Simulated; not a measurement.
KSrCO3F (from a published structure), relaxed with r2SCAN. The symmetry is P-6m2 (No. 187, hexagonal); conventional cell a = 5.246 Å, c = 4.710 Å, 16.04 Å³ an atom. K is surrounded by 6 O at 2.93 Å and 3 F at 3.03 Å; Sr is surrounded by 2 F at 2.35 Å and 6 O at 2.63 Å; C is surrounded by 3 O at 1.29 Å; O is surrounded by 1 C at 1.29 Å and 2 Sr at 2.63 Å and 2 K at 2.93 Å; F is surrounded by 2 Sr at 2.35 Å and 3 K at 3.03 Å.

4 runs of a plane-wave code on this cell differ in the functional (and in the settings that go with it). Levels are in eV from each run's valence top; v1 is the last filled band, c1 the first empty one.

Run A, mean stress 0.0 GPa (compression positive):
```tsv
point	v5	v3	v1	c1	c2	c3
Γ	-1.38	-1.31	0.00	4.72	6.60	7.53
M	-2.37	-1.43	-0.52	6.22	6.47	7.64
K	-2.30	-1.49	-0.61	6.29	6.35	8.22
A	-1.34	-1.32	0.00	6.01	6.66	7.79
```

Run B, mean stress -0.2 GPa (compression positive):
```tsv
point	v5	v3	v1	c1	c2	c3
Γ	-1.32	-1.26	0.00	6.67	8.76	9.59
M	-2.46	-1.32	-0.54	8.27	8.62	9.56
K	-2.38	-1.37	-0.63	8.35	8.48	10.18
A	-1.33	-1.22	0.00	8.00	8.77	9.88
```

Run C, mean stress +2.6 GPa (compression positive):
```tsv
point	v5	v3	v1	c1	c2	c3
Γ	-1.40	-1.32	0.00	4.19	5.88	6.88
M	-2.31	-1.45	-0.53	5.76	5.79	6.91
K	-2.31	-1.51	-0.62	5.64	5.86	7.49
A	-1.36	-1.33	0.00	5.27	6.15	7.15
```

Run D, mean stress -0.2 GPa (compression positive):
```tsv
point	v5	v3	v1	c1	c2	c3
Γ	-1.32	-1.26	0.00	5.91	7.97	8.82
M	-2.44	-1.31	-0.53	7.50	7.83	8.78
K	-2.36	-1.37	-0.62	7.57	7.70	9.40
A	-1.33	-1.22	0.00	7.23	7.99	9.09
```

Problem. Match the runs to PBE, r2SCAN, HSE06, PBE0.

Solution. A is r2SCAN, B is PBE0, C is PBE, D is HSE06. In order of the gap: PBE 4.19, r2SCAN 4.72, HSE06 5.91, PBE0 6.67 eV.

Computed at 0 K without zero-point motion; spin polarisation is off.

The stress of a hybrid is loosely converged in these runs.

Wall times with 7 atoms in the input: PBE band structure, 9.4 s on 2 threads; r2SCAN single point, 12 s on 2 threads; PBE relaxation, 33 s on 2 threads; r2SCAN relaxation, 44 s on 2 threads; HSE06 single point, 57 s on one NVIDIA H100 GPU, with 2 threads; PBE0 single point, 60 s on one NVIDIA H100 GPU, with 2 threads. They ran on 2 threads of AMD EPYC 7R13 (Zen 3), plus one NVIDIA H100 GPU for 2 of the runs. Each time covers all that its run computed. The hosts were shared, so the times are rough. The program was a development build.
